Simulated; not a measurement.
**Calculated gradients around a point defect for WO3 with vanadium replacing W**

Defect: vanadium replacing W, cell charge -1, 32 atoms; a supercell of WO3 (space group Pm-3m) built from a computed structure from the Materials Project (it need not be an observed phase), with the ions relaxed around the defect (PBE).

```cif
data_VW7O24
_symmetry_space_group_name_H-M 'Pm-3m'
_symmetry_Int_Tables_number 221
_cell_length_a 7.6124
_cell_length_b 7.6124
_cell_length_c 7.6124
_cell_angle_alpha 90.000
_cell_angle_beta 90.000
_cell_angle_gamma 90.000
loop_
_atom_site_label
_atom_site_type_symbol
_atom_site_symmetry_multiplicity
_atom_site_Wyckoff_symbol
_atom_site_fract_x
_atom_site_fract_y
_atom_site_fract_z
V V 1 a 0.0000 0.0000 0.0000
W2 W 3 d 0.0000 0.0000 0.5000
W4 W 3 c 0.0000 0.5000 0.5000
W8 W 1 b 0.5000 0.5000 0.5000
O9 O 6 e 0.0000 0.0000 0.2493
O11 O 12 h 0.0000 0.5000 0.2511
O15 O 6 f 0.5000 0.5000 0.2506
```

One atom of each set is listed.

Method: Kohn–Sham DFT, PBE, plane waves and PAW, scalar-relativistic, 420 eV cutoff, Γ-centred 3×3×3 k-points, Fermi–Dirac smearing 0.01 eV, cell charge -1.

Conventions: |V_zz| ≥ |V_yy| ≥ |V_xx|, η = (V_xx − V_yy)/V_zz, C_Q = eQV_zz/h.

Moments used: Q(51V) = -52.00 mb; Q(17O) = -25.58 mb. A dash for C_Q marks nuclei without such a moment.

Problem. What gradients do the nuclei at and around the defect feel?

Solution. The run is not spin-polarised.

```tsv
site	atoms alike	distance (Å)	to the next image (Å)	V_zz (10²¹ V/m²)	η	C_Q (MHz)
V	1	0.00	7.61	0.00	–	0
O9	6	1.90	5.71	3.46	0.00	-2.14
W2	3	3.81	3.81	-5.42	0.00	–
O11	12	4.26	4.26	3.30	0.57	-2.04
W4	3	5.38	5.38	7.07	0.00	–
O15	6	5.71	5.71	3.35	0.00	-2.07
W8	1	6.59	6.59	0.00	–	–
```

In the pure host the sites of O aren't cubic and carry a gradient already, which isn't given here, so their values aren't the defect's effect alone. Those of W are cubic there, without a gradient.

The impurity has 6 O at 1.90 Å.

The defect repeats with the cell of 32 atoms, so it feels its images. W2, O11, W4, O15 and W8 lie about as near to a second image as to the first, so V_zz and η there (zeros too) aren't those beside a lone defect. The relaxation keeps the site symmetry m-3m of the start, so the impurity can't leave its site; a start off the site could end lower. This high-symmetry form of WO3 is unstable when cold, to off-centring of W and tilts of the octahedra. The symmetry of the cell holds that distortion back, wholly or in part, and it would change the field gradients, the more the larger the distortion. A uniform background compensates the cell's charge. Without spin–orbit coupling the gradients at and beside W can be off by some per cent, at some sites by far more.

Timing: the run behind this (32 atoms in its input) took 79 s of wall time on one thread of Arm Neoverse V1. The command was `dft run input.yaml --threads 1 --pin off --max-ram 3072MiB --backend cpu --events-out ev --progress --plain --runs-dir out`. The machine was shared with other jobs. The program was a development build.
